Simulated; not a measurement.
**Ag3SI: one candidate structure**

Aim: relax Ag3SI from this start, structure reported for this formula (Pm-3m, No. 221), and see where it ends.

Computed with an electronic-structure code (DFT PBE, scalar-relativistic, plane waves, PAW, unless a step's input says otherwise).

## (1) The system as given

It takes space group Pm-3m (No. 221, cubic). Conventional cell: a = 4.890 Å, b = 4.890 Å, c = 4.890 Å, α = 90.00°, β = 90.00°, γ = 90.00°. Ag (site symmetry 4/mmm) has 2 S at 2.44 Å and 8 Ag at 3.46 Å and 4 I at 3.46 Å in its first shell of neighbours. Around S (site symmetry m-3m) lie 6 Ag at 2.44 Å. I (site symmetry m-3m) is surrounded by 12 Ag at 3.46 Å.

As a file:

```cif
data_structure
_symmetry_space_group_name_H-M 'Pm-3m'
_symmetry_Int_Tables_number 221
_cell_length_a 4.8900
_cell_length_b 4.8900
_cell_length_c 4.8900
_cell_angle_alpha 90.000
_cell_angle_beta 90.000
_cell_angle_gamma 90.000
_cell_volume 116.93
loop_
_atom_site_label
_atom_site_type_symbol
_atom_site_symmetry_multiplicity
_atom_site_Wyckoff_symbol
_atom_site_fract_x
_atom_site_fract_y
_atom_site_fract_z
_atom_site_occupancy
Ag1 Ag 3 c 0.50000 0.50000 0.00000 1
S1 S 1 b 0.50000 0.50000 0.50000 1
I1 I 1 a 0.00000 0.00000 0.00000 1
```

## (2) Probe: one point at the start

input.yaml reads:

```yaml
crystal:
  lattice:
    - [4.89, 0.0, 0.0]
    - [0.0, 4.89, 0.0]
    - [0.0, 0.0, 4.89]
  atoms:
    - { symbol: Ag, position: [0.5, 0.5, 0.0] }
    - { symbol: Ag, position: [0.0, 0.5, 0.5] }
    - { symbol: Ag, position: [0.5, 0.0, 0.5] }
    - { symbol: S, position: [0.5, 0.5, 0.5] }
    - { symbol: I, position: [0.0, 0.0, 0.0] }
basis:
  ecutwfc: 420
kpoints:
  mp_grid: { grid: [4, 4, 4] }
hamiltonian:
  xc: pbe
scf:
  occupations: { method: gaussian, width: 0.1 }
  lower_state_search: "off"
output:
  forces: true
  stress: true
  eigenvalues: true
```

Command:

```sh
> dft run input.yaml --threads 1 --pin off --max-ram 2560MiB --backend cpu --events-out ev --progress --plain --runs-dir out
```

Output (excerpt; [...] marks lines left out):

```text
[...]
SCF converged after 7 iterations
Free energy (F): -31186.757063 eV
[...]
E sigma→0 (E₀):  -31186.757063 eV
Fermi energy:    10.722868 eV
[...]
--- Forces (eV/Å), atoms counted from 1 ---
  atom   1  Ag     0.00000000     0.00000000    -0.00000000
  atom   2  Ag     0.00000000     0.00000000    -0.00000000
  atom   3  Ag    -0.00000000    -0.00000000    -0.00000000
  atom   4  S      0.00000000     0.00000000     0.00000000
  atom   5  I     -0.00000000     0.00000000     0.00000000
[...]
--- Stress (GPa, compression-positive) ---
        3.335562       0.000000       0.000000
        0.000000       3.335562       0.000000
        0.000000       0.000000       3.335562
  P = ⅓ Tr σ = 3.3356 GPa (33.356 kbar)
--- Band table (eV; the first three rows and the last of 10) ---
[...]
```

Run time: 3.4 s. Hardware: 1 thread of Arm Neoverse V1, shared host; peak memory 0.38 GiB.

The probe gives pressure 3.3 GPa, largest force 0.00 eV/Å, gap on this mesh 0.77 eV. By this gap the next run takes a mesh of 6×6×6 and a smearing of 0.02 eV.

## (3) Relaxing cell and atoms

Changes to input.yaml since step 2:

```diff
@@ -14,3 +14,3 @@
 kpoints:
-  mp_grid: { grid: [4, 4, 4] }
+  mp_grid: { grid: [6, 6, 6] }
 hamiltonian:
@@ -18,4 +18,3 @@
 scf:
-  occupations: { method: gaussian, width: 0.1 }
-  lower_state_search: "off"
+  occupations: { method: gaussian, width: 0.02 }
 output:
@@ -24 +23,6 @@
   eigenvalues: true
+relax:
+  adjacent_minimum: "off"
+  f_tol: 0.01
+  max_steps: 80
+  cell: { stress_tol: 0.05 }
```

Command:

```sh
> dft run input.yaml --threads 1 --pin off --max-ram 2560MiB --backend cpu --events-out ev --progress --plain --runs-dir out
```

Output:

```text
Warning: RAYON_NUM_THREADS=1 ignored (pool sized by the plan → 1); use --threads N
Engine: dft, aarch64-unknown-linux-gnu
Pseudopotentials: kind: paw
Pseudopotential: Ag, paw, valence charge 19, recommended cutoff 420 eV (normal), Ag.paw
Pseudopotential: S, paw, valence charge 6, recommended cutoff 420 eV (normal), S.paw
Pseudopotential: I, paw, valence charge 17, recommended cutoff 420 eV (normal), I.paw
Functional definition: PBE
  parameter kappa = 0.804
  parameter beta = 0.06672455060314922
  exchange = pbe_x(kappa = kappa, mu = beta*pi^2/3)
  correlation = pbe_c(beta = beta)
Crystal: 5 atoms, lattice volume = 116.930 Å³
Basis set: ecut = 420 eV, 2301 PW (Γ), exchange–correlation on 72×72×72 points (8 copies of the dense FFT grid, shifted against one another)
Bands: 48, of which v1, the nominal top of the filled ones, is band 40 counted from 1 (39 counted from 0)
Symmetry: 48 space group operations
Space group: Pm-3m (ITA 221), of the structure as read, at distance tolerance 4.9e-5 Å
k-points: 20 of 216
Non-local potential: Ag, projectors of the file, l = 0: 3, l = 1: 2, l = 2: 2, l = 3: 1
Non-local potential: S, projectors of the file, l = 0: 2, l = 1: 2, l = 2: 2
Non-local potential: I, projectors of the file, l = 0: 2, l = 1: 2, l = 2: 2, l = 3: 2
PAW form: soft (Blöchl's): semilocal exchange-correlation on the pseudo side does not see the compensation charge
PAW one-centre angular grid: Ag, 590 points (default); XC on 64 Gauss nodes
PAW one-centre angular grid: S, 110 points (default); XC on 64 Gauss nodes
PAW one-centre angular grid: I, 590 points (default); XC on 64 Gauss nodes
Initial density: superposition of atomic densities (neutral atoms: chi_scale 0, normalization atom), corrected by the library's trained network
Initial wavefunctions: pseudopotential atomic-orbital guess
Functional: x = pbe(κ = 0.804, μ = 0.2195149727645171), c = pbe(β = 0.06672455060314922)
SCF iter   1: F=—  HF=-31186.757714 eV  |F-HF|=—  |Δ(HF+E_count)|=         —  Δρ=1.72e-3  dr2=7.94e-3  ethr=1.77e-3  ⟨swp⟩=7.5  Hψ=3777  notcnv=0  defer=1
preconditioner: auto → Resta (q_TF=auto, 2.561 Å⁻¹)  ε∞=7.5  [insulator: Δε(μ)=0.788 eV  Ē_g=9.125 eV  σ=0.020 eV  W_gap=1.00  n_scr=26 (ndim 8)  ℏωp=23.3 eV  f_vac=0.012  D(μ)=0.00/eV (n_scr^D=0)  ε∞_Penn≈7.5]
SCF iter   2: F=—  HF=-31186.757797 eV  |F-HF|=—  |Δ(HF+E_count)|=   8.31e-5  Δρ=6.43e-4  dr2=1.08e-3  ethr=9.92e-6  ⟨swp⟩=2.1  Hψ=1682  notcnv=0  defer=49
SCF iter   3: F=—  HF=-31186.757695 eV  |F-HF|=—  |Δ(HF+E_count)|=   1.02e-4  Δρ=2.17e-4  dr2=8.55e-5  ethr=1.35e-6  ⟨swp⟩=2.0  Hψ=1255  notcnv=0  defer=49
SCF iter   4: F=—  HF=-31186.757880 eV  |F-HF|=—  |Δ(HF+E_count)|=   1.85e-4  Δρ=8.03e-5  dr2=7.66e-6  ethr=1.07e-7  ⟨swp⟩=2.1  Hψ=1355  notcnv=0  defer=49
SCF iter   5: F=—  HF=-31186.757879 eV  |F-HF|=—  |Δ(HF+E_count)|=   1.08e-6  Δρ=3.29e-5  dr2=1.25e-6  ethr=9.57e-9  ⟨swp⟩=3.0  Hψ=1663  notcnv=0  defer=49
SCF iter   6: F=—  HF=-31186.757879 eV  |F-HF|=—  |Δ(HF+E_count)|=   1.69e-7  Δρ=1.27e-5  dr2=1.96e-7  ethr=1.57e-9  ⟨swp⟩=2.0  Hψ=1340  notcnv=0  defer=49
SCF iter   7: F=-31186.757879 eV  HF=-31186.757879 eV  |F-HF|=4.07e-10  |Δ(HF+E_count)|=   3.71e-8  Δρ=2.35e-6  dr2=8.02e-9  ethr=1.25e-10  ⟨swp⟩=9.5  Hψ=4028  notcnv=0
SCF 1 converged in 7 iterations: F = -31186.757879 eV  dr2 = 8.02e-9
relax step   1: F+E_penalty+E_count = -31186.75787914 eV  Δ(F+E_penalty+E_count) = +0.000e0 eV  max|allowed force component| = 8.073e-29 eV/Å  Δτ_max = 0.0000 Å  P = +3.323 GPa  Ω = 116.930 Å³  (7 SCF iters, dr2 threshold 1.00e-7 eV, accepted)
Crystal: 5 atoms, lattice volume = 122.861 Å³
Basis set: ecut = 420 eV, 2469 PW (Γ), exchange–correlation on 72×72×72 points (8 copies of the dense FFT grid, shifted against one another)
Initial density: handed on by an earlier stage of this run
Initial wavefunctions: those handed on with the density
iter 1 solved again at ethr=1.58e-5 eV; its pass at ethr=3.10e-3 eV (dr2=1.27e-2 eV) is discarded
SCF iter   1: F=—  HF=-31186.830235 eV  |F-HF|=—  |Δ(HF+E_count)|=         —  Δρ=2.14e-3  dr2=1.34e-2  ethr=1.58e-5  ⟨swp⟩=2.7  Hψ=4412  notcnv=0
preconditioner: auto → Resta (q_TF=auto, 2.540 Å⁻¹)  ε∞=7.5  [insulator: Δε(μ)=0.686 eV  Ē_g=8.917 eV  σ=0.020 eV  W_gap=1.00  n_scr=32 (ndim 8)  ℏωp=22.7 eV  f_vac=0.017  D(μ)=0.00/eV (n_scr^D=0)  ε∞_Penn≈7.5]
SCF iter   2: F=—  HF=-31186.826959 eV  |F-HF|=—  |Δ(HF+E_count)|=   3.28e-3  Δρ=7.99e-4  dr2=2.26e-3  ethr=1.58e-5  ⟨swp⟩=2.4  Hψ=1341  notcnv=0
SCF iter   3: F=—  HF=-31186.826352 eV  |F-HF|=—  |Δ(HF+E_count)|=   6.06e-4  Δρ=2.81e-4  dr2=1.46e-4  ethr=2.83e-6  ⟨swp⟩=2.0  Hψ=1409  notcnv=0
SCF iter   4: F=—  HF=-31186.826567 eV  |F-HF|=—  |Δ(HF+E_count)|=   2.15e-4  Δρ=9.88e-5  dr2=1.63e-5  ethr=1.82e-7  ⟨swp⟩=2.0  Hψ=1409  notcnv=0
SCF iter   5: F=—  HF=-31186.826567 eV  |F-HF|=—  |Δ(HF+E_count)|=   4.91e-7  Δρ=4.03e-5  dr2=2.24e-6  ethr=2.03e-8  ⟨swp⟩=2.2  Hψ=1381  notcnv=0
SCF iter   6: F=-31186.826568 eV  HF=-31186.826568 eV  |F-HF|=4.47e-9  |Δ(HF+E_count)|=   1.72e-7  Δρ=7.11e-6  dr2=8.97e-8  ethr=6.25e-10  ⟨swp⟩=6.3  Hψ=3812  notcnv=0
SCF 2 converged in 6 iterations: F = -31186.826568 eV  dr2 = 8.97e-8
relax step   2: F+E_penalty+E_count = -31186.82656766 eV  Δ(F+E_penalty+E_count) = -6.869e-2 eV  max|allowed force component| = 4.783e-29 eV/Å  Δτ_max = 0.0000 Å  P = +0.613 GPa  Ω = 122.861 Å³  energy of the carried Pulay correction = -1.629e-3 eV  (6 SCF iters, dr2 threshold 5.00e-7 eV, accepted)
Crystal: 5 atoms, lattice volume = 124.287 Å³
iter 1 solved again at ethr=7.59e-7 eV; its pass at ethr=3.10e-3 eV (dr2=6.07e-4 eV) is discarded
SCF iter   1: F=—  HF=-31186.829175 eV  |F-HF|=—  |Δ(HF+E_count)|=         —  Δρ=4.68e-4  dr2=6.68e-4  ethr=7.59e-7  ⟨swp⟩=2.4  Hψ=4289  notcnv=0
preconditioner: auto → Resta (q_TF=auto, 2.535 Å⁻¹)  ε∞=7.5  [insulator: Δε(μ)=0.641 eV  Ē_g=8.855 eV  σ=0.020 eV  W_gap=1.00  n_scr=32 (ndim 8)  ℏωp=22.6 eV  f_vac=0.020  D(μ)=0.00/eV (n_scr^D=0)  ε∞_Penn≈7.5]
SCF iter   2: F=—  HF=-31186.829014 eV  |F-HF|=—  |Δ(HF+E_count)|=   1.61e-4  Δρ=1.77e-4  dr2=1.18e-4  ethr=7.59e-7  ⟨swp⟩=2.1  Hψ=1219  notcnv=0
SCF iter   3: F=—  HF=-31186.829227 eV  |F-HF|=—  |Δ(HF+E_count)|=   2.13e-4  Δρ=6.50e-5  dr2=8.13e-6  ethr=1.47e-7  ⟨swp⟩=2.0  Hψ=1356  notcnv=0
SCF iter   4: F=—  HF=-31186.829225 eV  |F-HF|=—  |Δ(HF+E_count)|=   1.34e-6  Δρ=2.48e-5  dr2=1.01e-6  ethr=1.02e-8  ⟨swp⟩=2.0  Hψ=1402  notcnv=0
SCF iter   5: F=-31186.829225 eV  HF=-31186.829225 eV  |F-HF|=3.69e-9  |Δ(HF+E_count)|=   1.87e-8  Δρ=9.58e-6  dr2=1.39e-7  ethr=6.25e-10  ⟨swp⟩=6.0  Hψ=3738  notcnv=0
SCF 3 converged in 5 iterations: F = -31186.829225 eV  dr2 = 1.39e-7
relax step   3: F+E_penalty+E_count = -31186.82922548 eV  Δ(F+E_penalty+E_count) = -2.658e-3 eV  max|allowed force component| = 6.353e-29 eV/Å  Δτ_max = 0.0000 Å  P = +0.075 GPa  Ω = 124.287 Å³  energy of the carried Pulay correction = -2.006e-3 eV  (5 SCF iters, dr2 threshold 5.00e-7 eV, accepted)
Crystal: 5 atoms, lattice volume = 124.489 Å³
iter 1 solved again at ethr=1.41e-8 eV; its pass at ethr=3.10e-3 eV (dr2=1.12e-5 eV) is discarded
SCF iter   1: F=—  HF=-31186.828979 eV  |F-HF|=—  |Δ(HF+E_count)|=         —  Δρ=6.62e-5  dr2=1.32e-5  ethr=1.41e-8  ⟨swp⟩=2.9  Hψ=4151  notcnv=0
preconditioner: auto → Resta (q_TF=auto, 2.534 Å⁻¹)  ε∞=7.5  [insulator: Δε(μ)=0.633 eV  Ē_g=8.846 eV  σ=0.020 eV  W_gap=1.00  n_scr=32 (ndim 8)  ℏωp=22.6 eV  f_vac=0.020  D(μ)=0.00/eV (n_scr^D=0)  ε∞_Penn≈7.5]
SCF iter   2: F=—  HF=-31186.829222 eV  |F-HF|=—  |Δ(HF+E_count)|=   2.43e-4  Δρ=2.47e-5  dr2=2.43e-6  ethr=1.41e-8  ⟨swp⟩=2.0  Hψ=1353  notcnv=0
SCF iter   3: F=—  HF=-31186.829221 eV  |F-HF|=—  |Δ(HF+E_count)|=   6.14e-7  Δρ=1.16e-5  dr2=2.65e-7  ethr=3.04e-9  ⟨swp⟩=2.0  Hψ=1009  notcnv=0
SCF iter   4: F=—  HF=-31186.829221 eV  |F-HF|=—  |Δ(HF+E_count)|=   3.10e-8  Δρ=4.63e-6  dr2=3.66e-8  ethr=3.32e-10  ⟨swp⟩=2.0  Hψ=1385  notcnv=0
SCF iter   5: F=-31186.829221 eV  HF=-31186.829221 eV  |F-HF|=2.47e-10  |Δ(HF+E_count)|=   1.19e-9  Δρ=1.58e-6  dr2=4.16e-9  ethr=1.78e-11  ⟨swp⟩=5.0  Hψ=3442  notcnv=0
SCF 4 converged in 5 iterations: F = -31186.829221 eV  dr2 = 4.16e-9
relax step   4: F+E_penalty+E_count = -31186.82922120 eV  Δ(F+E_penalty+E_count) = +4.276e-6 eV  max|allowed force component| = 2.703e-29 eV/Å  Δτ_max = 0.0000 Å  P = +0.002 GPa  Ω = 124.489 Å³  energy of the carried Pulay correction = -2.059e-3 eV  (5 SCF iters, dr2 threshold 1.42e-8 eV, accepted)
Initial wavefunctions: pseudopotential atomic-orbital guess (no wavefunctions were taken with the density)
iter 1 solved again at ethr=1.22e-7 eV; its pass at ethr=3.10e-3 eV (dr2=9.73e-5 eV) is discarded
SCF iter   1: F=—  HF=-31186.825395 eV  |F-HF|=—  |Δ(HF+E_count)|=         —  Δρ=5.83e-4  dr2=1.24e-5  ethr=1.22e-7  ⟨swp⟩=3.2  Hψ=6174  notcnv=0
SCF iter   2: F=—  HF=-31186.829670 eV  |F-HF|=—  |Δ(HF+E_count)|=   4.28e-3  Δρ=2.94e-4  dr2=2.97e-6  ethr=1.55e-8  ⟨swp⟩=2.0  Hψ=1400  notcnv=0
SCF iter   3: F=—  HF=-31186.831002 eV  |F-HF|=—  |Δ(HF+E_count)|=   1.33e-3  Δρ=2.67e-5  dr2=5.19e-8  ethr=3.72e-9  ⟨swp⟩=2.0  Hψ=1400  notcnv=0
SCF iter   4: F=—  HF=-31186.831012 eV  |F-HF|=—  |Δ(HF+E_count)|=   1.01e-5  Δρ=2.09e-6  dr2=3.46e-9  ethr=6.49e-11  ⟨swp⟩=2.0  Hψ=1760  notcnv=0
SCF iter   5: F=—  HF=-31186.831012 eV  |F-HF|=—  |Δ(HF+E_count)|=   1.21e-8  Δρ=7.58e-7  dr2=1.14e-9  ethr=4.32e-12  ⟨swp⟩=3.0  Hψ=1742  notcnv=0
SCF iter   6: F=—  HF=-31186.831012 eV  |F-HF|=—  |Δ(HF+E_count)|=  3.86e-10  Δρ=3.54e-7  dr2=3.08e-10  ethr=1.42e-12  ⟨swp⟩=2.1  Hψ=1246  notcnv=0
SCF iter   7: F=-31186.831012 eV  HF=-31186.831012 eV  |F-HF|=0.00e0  |Δ(HF+E_count)|=  2.80e-10  Δρ=8.42e-8  dr2=7.96e-12  ethr=1.00e-12  ⟨swp⟩=4.0  Hψ=3946  notcnv=0
SCF 5 converged in 7 iterations: F = -31186.831012 eV  dr2 = 7.96e-12
relax step   5: F+E_penalty+E_count = -31186.83101238 eV  Δ(F+E_penalty+E_count) = -1.791e-3 eV  max|allowed force component| = 4.602e-29 eV/Å  Δτ_max = 0.0000 Å  P = -0.012 GPa  Ω = 124.489 Å³  stress off target by 1.23e-2 GPa  SCF on the basis re-selected at this cell (its energy is not comparable with the rows above)  (7 SCF iters)
basis re-selected at this cell: Δ(F+E_penalty+E_count) = -1.791e-3 eV, ΔP = -0.014 GPa vs the last step (what re-selecting the basis moved, of the pressure what is left beyond the Pulay correction that the steps carried, after the strain that the cell walked since its last selection, with what the two solves' SCF thresholds leave and, on support functions, any second-order correction that the steps lacked; it is no measure of the basis error at this ecutwfc). This SCF's stress stands 1.23e-2 GPa from its target on what of the cell is left free (relax.cell.stress_tol is 5.00e-2 GPa) and its largest allowed force component is 4.60e-29 eV/Å (relax.f_tol is 1.00e-2 eV/Å): within both
SCF converged after 7 iterations
Free energy (F): -31186.831012 eV
Harris-Foulkes:  -31186.831012 eV  (|F-HF|=0.00e0)
Internal energy: -31186.831012 eV  (E = F + TS)
E sigma→0 (E₀):  -31186.831012 eV
Fermi energy:    9.549267 eV
--- Per-component energies (eV) ---
  E_band       = -1403.308368
  E_kinetic    = 1878.336383
  E_local      = -10728.736917  (includes V_loc(G=0)·N_el)
  E_nonlocal   = 184.445770
  E_hartree    = 4921.267955
  E_xc         = -775.359886
  E_vxc        = -914.593902  (∫ρ·V_xc dr)
  E_paw        = -17128.706173  (= ΣΔE_a)
  E_vpaw       = -1665.296446  (= ΣTr[D̂ρ^β])
  E_aug_tail   = 0.000945  (compensation charges beyond the density's cutoff)
  E_ewald      = -9538.079089
  E_smearing   = -0.000000  (= −TS)
  E_closure    = 0.000000  (closes the sum)
  Σ components = -31186.831012   (vs F -31186.831012, Δ=0.00e0)
--- Forces (eV/Å), atoms counted from 1 ---
  atom   1  Ag    -0.00000000     0.00000000     0.00000000
  atom   2  Ag     0.00000000     0.00000000    -0.00000000
  atom   3  Ag     0.00000000     0.00000000     0.00000000
  atom   4  S      0.00000000     0.00000000     0.00000000
  atom   5  I      0.00000000    -0.00000000     0.00000000
  max |Σ_I F_I| component: 3.38e-29 eV/Å
--- Stress (GPa, compression-positive) ---
       -0.012342       0.000000      -0.000000
        0.000000      -0.012342      -0.000000
       -0.000000      -0.000000      -0.012342
  P = ⅓ Tr σ = -0.0123 GPa (-0.123 kbar)
--- Band table (eV; the first three rows and the last of 20) ---
  k-point 0: bands = ["-81.5252", "-81.5245", "-81.5245", "-45.0988", "-45.0988", "-45.0988", "-45.0101", "-45.0101", "-45.0101", "-45.0094", "-45.0094", "-45.0094", "-35.0293", "-35.0293", "-35.0293", "-35.0291", "-35.0291", "-4.1595", "-2.6183", "5.3106", "5.3106", "5.3106", "5.7058", "5.7058", "5.7058", "5.7486", "5.7486", "5.8338", "5.8338", "6.1842", "6.1842", "6.1842", "6.4280", "6.5172", "6.5172", "6.5172", "6.5447", "7.7514", "7.7514", "7.7514", "9.8646", "11.3439", "11.3439", "16.8876", "16.8876", "16.8876", "16.9675", "16.9675"]
  k-point 1: bands = ["-81.5251", "-81.5245", "-81.5245", "-45.0988", "-45.0988", "-45.0988", "-45.0102", "-45.0101", "-45.0101", "-45.0094", "-45.0094", "-45.0094", "-35.0293", "-35.0293", "-35.0293", "-35.0291", "-35.0291", "-4.1042", "-2.6114", "4.7634", "5.1993", "5.1993", "5.3245", "5.6325", "5.6325", "5.6559", "5.7971", "5.8411", "6.0516", "6.1693", "6.1805", "6.1805", "6.5089", "6.5172", "6.7155", "6.7155", "6.7570", "7.6629", "7.8618", "7.8618", "10.5463", "11.4358", "11.8071", "15.6351", "15.9682", "15.9682", "16.6253", "16.6253"]
  k-point 2: bands = ["-81.5250", "-81.5246", "-81.5245", "-45.0987", "-45.0987", "-45.0987", "-45.0103", "-45.0100", "-45.0100", "-45.0096", "-45.0096", "-45.0094", "-35.0293", "-35.0293", "-35.0293", "-35.0291", "-35.0291", "-3.9859", "-2.6018", "3.9262", "5.0192", "5.0192", "5.3034", "5.3539", "5.5475", "5.5475", "5.8336", "5.9411", "6.0410", "6.1262", "6.1262", "6.1379", "6.4131", "6.5174", "7.0746", "7.1013", "7.1013", "7.6033", "8.0462", "8.0462", "11.6855", "11.7367", "12.9455", "14.3394", "15.1192", "15.1192", "16.0206", "16.0206"]
  k-point 19: bands = ["-81.5247", "-81.5247", "-81.5247", "-45.1071", "-45.0945", "-45.0945", "-45.0133", "-45.0133", "-45.0133", "-45.0064", "-45.0064", "-45.0064", "-35.0293", "-35.0293", "-35.0293", "-35.0291", "-35.0291", "-3.4708", "-2.5105", "3.2072", "3.2072", "3.2072", "5.8627", "5.8627", "5.8627", "5.8689", "5.8689", "5.8689", "6.0102", "6.2998", "6.2998", "6.4936", "6.4936", "6.4936", "6.5853", "6.5853", "6.5853", "8.2690", "8.2690", "8.2690", "14.1889", "14.1889", "14.1889", "14.3777", "14.3777", "14.3777", "15.8903", "17.4326"]
--- Relaxed structure (4 steps of the walk, 4 accepted, 1 SCFs on fresh bases) ---
  F+E_penalty+E_count = -31186.83101238 eV   max|allowed force component| = 4.602e-29 eV/Å   (the final SCF, on the basis selected at the relaxed cell)
  cell:  # Å, volume = 124.4893 Å³
    - [4.993181240892313, -1.2831696333576086e-34, 2.5679065925163143e-34]
    - [1.2847369591587057e-34, 4.993181240892313, 0.0]
    - [2.5679065925163143e-34, 0.0, 4.993181240892313]
  atoms:
    - { symbol: Ag, position: [0.5, 0.5, 1.4359140264787332e-37] }
    - { symbol: Ag, position: [1.1815521131055407e-35, 0.5, 0.5] }
    - { symbol: Ag, position: [0.5, -4.7282597583868196e-36, 0.5] }
    - { symbol: S, position: [0.5, 0.5, 0.5] }
    - { symbol: I, position: [-2.756954930616511e-35, 1.3323230858892425e-35, 1.7333533603822892e-36] }
```

Run time: 33 s. Hardware: 1 thread of Arm Neoverse V1, shared host; peak memory 0.43 GiB.

Relaxation path:

```
step  energy from step 1 (eV/cell)  largest force component (eV/Å)  pressure (GPa)  volume (Å³)
   1                        0.0000                          0.0000            3.32       116.93
   2                       -0.0687                          0.0000            0.61       122.86
   3                       -0.0713                          0.0000            0.08       124.29
   4                       -0.0713                          0.0000            0.00       124.49
   5                       -0.0731                          0.0000           -0.01       124.49
```

Step 1 is the start. Step 5 repeats the geometry before it on a plane-wave basis chosen anew for that cell, so its energy need not be comparable with the rows above.

|  | before | after | change |
| --- | --- | --- | --- |
| a (Å) | 4.890 | 4.993 | +2.1 % |
| b (Å) | 4.890 | 4.993 | +2.1 % |
| c (Å) | 4.890 | 4.993 | +2.1 % |
| volume (Å³/atom) | 23.39 | 24.90 | +6.5 % |
| shortest distance (Å) | 2.445 | 2.497 | +2.1 % |
| space group (0.01 Å) | Pm-3m | Pm-3m | same |

Forces and stress were held to the start's 48 operations: a distortion of lower symmetry was not tested.

[end of part 1 of 2]
